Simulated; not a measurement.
# InHg (R-3m): electronic heat capacity and spin susceptibility from the density of states

Level of theory: DFT PBE, scalar-relativistic, plane waves, PAW.

Settings: cutoff 420 eV, Γ-centred mesh 12×12×12 on the computed 2-atom cell, Gaussian smearing of 0.10 eV; no spin polarisation.

Relaxed cell: R-3m, a = 3.695 Å, b = 3.695 Å, c = 13.835 Å, α = 90.00°, β = 90.00°, γ = 120.00°, 2 atoms in the primitive cell. Whether it is the stable form of this composition wasn't checked.

The density of states at the Fermi level is 0.905 states/eV in the cell of 2 atoms (1 formula unit; both spins, tetrahedra on a 18×18×18 mesh).

Problem. What Sommerfeld coefficient and Pauli susceptibility does this give?

Solution. Per formula unit N(E_F) = 0.905 states/eV. γ = (π²/3) k_B² N(E_F) N_A = 2.357 mJ/(mol K²) per state/eV, so γ = 2.1 mJ/(mol K²), a mole of formula units. χ_P = μ_B² N(E_F) N_A = 3.23×10⁻⁵ emu/mol per state/eV gives 2.9×10⁻⁵ emu/mol. This is the bare band result: a measured γ of the same phase is as a rule larger by a factor 1 + λ from phonons and spin fluctuations, the spin part of χ is larger by the Stoner factor, and a measured χ also holds orbital and core terms. N(E_F) at one energy is sensitive to the mesh where the density of states has sharp peaks.

Spin-orbit coupling is left out, which matters for the bands of heavy elements.

Cost: 1 run of about 0.58 core-minutes, on Arm Neoverse V2 (shared hosts).